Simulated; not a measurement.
Ta2O5 (Pbam) from a database of computed structures at its r2SCAN geometry, run in a PAW code at 3 levels of theory. Non-magnetic throughout; all numbers are computed.

The PBE+SOC input:
```yaml
crystal:
  lattice:
    - [5.5971695135, 0.0, 0.0]
    - [0.0, 12.1294581487, 0.0]
    - [0.0, 0.0, 3.562641753]
  atoms:
    - { symbol: Ta, position: [0.1471169749, 0.8575963432, 0.5] }
    - { symbol: Ta, position: [0.8528830251, 0.1424036568, 0.5] }
    - { symbol: Ta, position: [0.6471169749, 0.6424036568, 0.5] }
    - { symbol: Ta, position: [0.3528830251, 0.3575963432, 0.5] }
    - { symbol: O, position: [0.2639236542, 0.8819680754, 0.0] }
    - { symbol: O, position: [0.7360763458, 0.1180319246, 0.0] }
    - { symbol: O, position: [0.7639236542, 0.6180319246, 0.0] }
    - { symbol: O, position: [0.2360763458, 0.3819680754, 0.0] }
    - { symbol: O, position: [0.3818725478, 0.7279453771, 0.5] }
    - { symbol: O, position: [0.6181274522, 0.2720546229, 0.5] }
    - { symbol: O, position: [-0.1181274522, 0.7720546229, 0.5] }
    - { symbol: O, position: [1.1181274522, 0.2279453771, 0.5] }
    - { symbol: O, position: [0.0, 0.0, 0.5] }
    - { symbol: O, position: [0.5, 0.5, 0.5] }
kpoints:
  mp_grid: { grid: [6, 2, 8] }
  band_path:
    path:
      - [0.0, 0.0, 0.0]
      - [0.5, 0.0, 0.0]
      - [0.5, 0.5, 0.0]
      - [0.0, 0.5, 0.0]
      - [0.0, 0.0, 0.5]
      - [0.5, 0.0, 0.5]
      - [0.5, 0.5, 0.5]
      - [0.0, 0.5, 0.5]
      - [-0.010417, 0.0, -0.5]
    npoints: 1
hamiltonian:
  xc: pbe
scf:
  occupations: { method: fixed }
  n_extra_bands: 14
magnetization:
  noncollinear: true
  spin_orbit: true
output:
  forces: true
  stress: true
  eigenvalues: true
```

Main results, then, where recorded, the levels near the gap in eV from the Fermi energy (columns number the bands from 0), one row a point of the path (Γ, X, S, Y, Z, U, R, T, Z–U (0.02)):
```
Crystal: 14 atoms, lattice volume = 241.870 Å³
Symmetry: 8 space group operations + 8 with time reversal
Magnetic group: BNS 55.354 (UNI 452)
```
```
Basis set: ecut = 420 eV, 4681 PW (Γ)
k-points: 40 of 96
SCF 1 converged in 12 iterations: F = -45507.793084 eV  dr2 = 3.00e-8
Free energy (F): -45507.793084 eV
Fermi energy:    4.156932 eV
--- Forces (eV/Å), atoms counted from 1 ---
  atom   1  Ta      0.13816      0.03251      0.00000
  atom   2  Ta    -0.13816    -0.03251      0.00000
  atom   3  Ta      0.13816    -0.03251      0.00000
  atom   4  Ta    -0.13816      0.03251      0.00000
  atom   5  O       0.22526      0.11466      0.00000
  atom   6  O     -0.22526    -0.11466      0.00000
  atom   7  O       0.22526    -0.11466      0.00000
  atom   8  O     -0.22526      0.11466      0.00000
  atom   9  O     -0.20498      0.08631      0.00000
  atom  10  O       0.20498    -0.08631      0.00000
  atom  11  O     -0.20498    -0.08631      0.00000
  atom  12  O       0.20498      0.08631      0.00000
  atom  13  O       0.00000      0.00000      0.00000
  atom  14  O       0.00000      0.00000      0.00000
--- Stress (GPa, compression-positive) ---
        3.421067       0.000000       0.000000
        0.000000       3.611593       0.000000
        0.000000       0.000000       3.750118
  P = ⅓ Tr σ = 3.5943 GPa (35.943 kbar)
```

The PBE+SOC gap is direct at Z: 3.11 eV.

Task: In the first input these blocks are replaced (the band path and keys that only write files left aside):
```yaml
hamiltonian:
  xc: r2scan
scf:
  occupations: { method: fixed }
  n_extra_bands: 7
```
(magnetization left out)
What comes out?

Result:
```
Basis set: ecut = 500 eV, 6165 PW (Γ)
k-points: 40 of 96
SCF 1 converged in 9 iterations: F = -45478.773853 eV  dr2 = 1.63e-8
Free energy (F): -45478.773853 eV
Fermi energy:    3.767385 eV
--- Forces (eV/Å), atoms counted from 1 ---
  atom   1  Ta      0.00024    -0.00023      0.00000
  atom   2  Ta    -0.00024      0.00023      0.00000
  atom   3  Ta      0.00024      0.00023      0.00000
  atom   4  Ta    -0.00024    -0.00023      0.00000
  atom   5  O       0.00038      0.00015      0.00000
  atom   6  O     -0.00038    -0.00015      0.00000
  atom   7  O       0.00038    -0.00015      0.00000
  atom   8  O     -0.00038      0.00015      0.00000
  atom   9  O     -0.00061      0.00059      0.00000
  atom  10  O       0.00061    -0.00059      0.00000
  atom  11  O     -0.00061    -0.00059      0.00000
  atom  12  O       0.00061      0.00059      0.00000
  atom  13  O       0.00000      0.00000      0.00000
  atom  14  O       0.00000      0.00000      0.00000
--- Stress (GPa, compression-positive) ---
        0.019943       0.000000       0.000000
        0.000000       0.010236       0.000000
        0.000000       0.000000       0.016649
  P = ⅓ Tr σ = 0.0156 GPa (0.156 kbar)
```
```tsv
band_53	band_54	band_55	band_56	band_57	band_58
-0.783	-0.678	-0.334	3.757	3.838	4.085
-1.061	-0.653	-0.653	3.936	3.936	5.132
-1.108	-0.622	-0.622	3.936	3.936	5.145
-0.782	-0.486	-0.486	3.895	3.895	4.350
-0.709	-0.156	0.000	3.562	4.749	4.767
-0.932	-0.067	-0.067	4.855	4.855	4.952
-0.998	-0.064	-0.064	4.914	4.914	4.947
-0.807	-0.067	-0.067	4.061	4.061	4.876
-0.710	-0.156	0.000	3.563	4.750	4.767
```
The r2SCAN gap is direct at Z: 3.56 eV. The mean stress is close to zero (0.02 GPa).

Task: In the first input these blocks are replaced (the band path and keys that only write files left aside):
```yaml
kpoints:
  mp_grid: { grid: [4, 2, 4] }
hamiltonian:
  xc: pbe0
scf:
  occupations: { method: fixed }
  n_extra_bands: 7
```
(magnetization left out)
What comes out?

Result:
```
Basis set: ecut = 420 eV, 4681 PW (Γ)
k-points: 18 of 32
SCF 1 stopped early in 5 iterations: F = -45417.538111 eV  dr2 = 3.54e-5
Exchange kernel: α = 0.2500, full range, Wigner–Seitz truncation, v(0) = 13066.7796 eV·Å³, q-mesh 4×2×4
SCF 2 stopped early in 8 iterations: F = -45409.035549 eV  dr2 = 9.74e-6
hybrid outer 1: dexx = +9.299e-2 eV, tail = 1.09e-4 eV
SCF 3 converged in 8 iterations: F = -45409.035065 eV  dr2 = 1.70e-9
hybrid outer 2: dexx = +5.917e-6 eV, tail = 4.13e-8 eV, Δε = 1.88e-3 eV, ΔF = 7.99e-3 eV/Å
Free energy (F): -45409.035066 eV
Fermi energy:    2.691604 eV
--- Forces (eV/Å), atoms counted from 1 ---
  atom   1  Ta    -0.10428    -0.02120      0.00000
  atom   2  Ta      0.10428      0.02120      0.00000
  atom   3  Ta    -0.10428      0.02120      0.00000
  atom   4  Ta      0.10428    -0.02120      0.00000
  atom   5  O     -0.10141    -0.04216      0.00000
  atom   6  O       0.10141      0.04216      0.00000
  atom   7  O     -0.10141      0.04216      0.00000
  atom   8  O       0.10141    -0.04216      0.00000
  atom   9  O       0.13483    -0.04214      0.00000
  atom  10  O     -0.13483      0.04214      0.00000
  atom  11  O       0.13483      0.04214      0.00000
  atom  12  O     -0.13483    -0.04214      0.00000
  atom  13  O       0.00000      0.00000      0.00000
  atom  14  O       0.00000      0.00000      0.00000
--- Stress (GPa, compression-positive) ---
       -0.684908       0.000000       0.000000
        0.000000      -0.843760       0.000000
        0.000000       0.000000      -0.495370
  P = ⅓ Tr σ = -0.6747 GPa (-6.747 kbar)
```
```tsv
band_53	band_54	band_55	band_56	band_57	band_58
-0.805	-0.669	-0.310	5.564	5.649	5.913
-1.102	-0.656	-0.656	5.755	5.755	7.043
-1.139	-0.623	-0.623	5.755	5.755	7.061
-0.781	-0.474	-0.474	5.711	5.711	6.200
-0.699	-0.167	0.000	5.358	6.618	6.643
-0.960	-0.072	-0.072	6.722	6.722	6.842
-1.033	-0.068	-0.068	6.807	6.807	6.835
-0.804	-0.071	-0.071	5.887	5.887	6.762
-0.699	-0.167	0.000	5.359	6.618	6.643
```
With PBE0 the gap is 5.36 eV and direct, at Z. With the atoms held, the mean pressure is -0.7 GPa (compression positive). (The program warns that its thresholds are loose for a hybrid's stress.)

The hybrids run on coarser meshes, which limits their stresses and small splittings of levels.

Totals of different functionals, or with and without spin-orbit coupling, can't be compared.

Only the levels marked +SOC include spin-orbit coupling.

Time and hardware: 6 timed runs behind this (inputs of 14 atoms) needed 13 s to 2 min of wall time each (median 53 s), on one NVIDIA H100 GPU, with 2 threads of AMD EPYC 7R13 (Zen 3). Of these: r2SCAN single point, 13 s; PBE band structure, 28 s; r2SCAN relaxation, 70 s; PBE relaxation, 2 min; PBE0 single point, 2 min. The times give a sense of scale, and aren't a controlled comparison. The hosts were shared, and the program was a development build.
